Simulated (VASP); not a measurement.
## Mn: single point with PBE

Mn:

```
CELL_PARAMETERS angstrom
-1.54057 1.49435 1.53554
1.52526 -1.52165 1.54754
1.58013 1.56121 -1.56284
ATOMIC_POSITIONS crystal
Mn 0.96067 0.96724 0.96933
```

The cell isn't the ideal one: cell strained at random at fixed volume.

* Program: VASP 6.6.1
* Task: single point
* Functional: PBE
* Potentials or basis: VASP PAW PBE potentials, release 64 (Mn_pv)
* Cutoff: 520 eV
* k mesh: 12 × 12 × 12
* Occupations: fermi-dirac, width 0.05 eV
* Spin: collinear spin, ferromagnetic start
* Starting moments: [4.0] μB

```
Pressure                                              : -10.3 GPa
Band gap on the k mesh                                : none (metal or under the smearing width)
Net moment                                            : 3.04 μB per cell
Site moments                                          : Mn +2.96 μB
Valence electrons inside the program's atomic spheres : Mn 11.56
```

Stress tensor (GPa, compression positive):
```
 -9.95  -1.83   0.70
 -1.83 -10.71   1.23
  0.70   1.23 -10.24
```

Levels at points of the mesh, in eV from the Fermi level:
Spin up:
| k point | band 5 | band 6 | band 7 | band 8 | band 9 | band 10 | band 11 | band 12 |
| --- | --- | --- | --- | --- | --- | --- | --- | --- |
| (0.00, 0.00, 0.00) | -1.91 | -1.83 | -1.68 | -0.64 | -0.58 | 20.69 | 20.89 | 21.47 |
| (0.50, 0.00, 0.00) | -2.71 | -0.63 | -0.48 | 0.45 | 0.48 | 6.11 | 14.96 | 16.41 |
| (0.00, 0.50, 0.00) | -2.64 | -0.68 | -0.51 | 0.28 | 0.44 | 5.88 | 15.26 | 16.98 |
| (0.50, 0.50, 0.00) | -2.66 | -0.68 | -0.51 | 0.46 | 0.49 | 6.12 | 15.13 | 16.44 |
| (0.00, 0.00, 0.50) | -2.73 | -0.60 | -0.40 | 0.10 | 0.37 | 5.63 | 15.62 | 16.75 |
| (0.50, 0.00, 0.50) | -2.66 | -0.66 | -0.47 | 0.15 | 0.39 | 5.70 | 15.69 | 16.85 |
| (0.00, 0.50, 0.50) | -2.76 | -0.58 | -0.41 | 0.20 | 0.39 | 5.77 | 15.39 | 16.54 |
| (0.50, 0.50, 0.50) | -3.72 | 0.08 | 0.23 | 0.30 | 7.79 | 8.02 | 8.32 | 13.41 |
Spin down:
```tsv
k point	band 2	band 3	band 4	band 5	band 6	band 7	band 8	band 9
(0.00, 0.00, 0.00)	-45.59	-45.59	-6.85	0.73	0.85	1.06	2.37	2.47
(0.50, 0.00, 0.00)	-45.71	-45.59	-2.25	-0.27	0.92	2.37	2.62	3.45
(0.00, 0.50, 0.00)	-45.69	-45.59	-2.28	-0.16	0.74	2.27	2.61	3.44
(0.50, 0.50, 0.00)	-45.71	-45.59	-2.25	-0.20	0.93	2.30	2.59	3.46
(0.00, 0.00, 0.50)	-45.68	-45.60	-2.32	-0.30	0.55	2.40	2.72	3.39
(0.50, 0.00, 0.50)	-45.68	-45.59	-2.31	-0.19	0.60	2.31	2.66	3.41
(0.00, 0.50, 0.50)	-45.69	-45.60	-2.30	-0.34	0.65	2.44	2.71	3.40
(0.50, 0.50, 0.50)	-45.82	-45.77	-1.67	-1.64	3.07	3.19	3.24	8.59
```

Run time: 5.8 min on 1 thread of Intel(R) Xeon(R) Platinum 8488C (Sapphire Rapids) (shared host), peak memory 0.37 GiB.

Caveat: the cell was measured hot, at 1413 K.
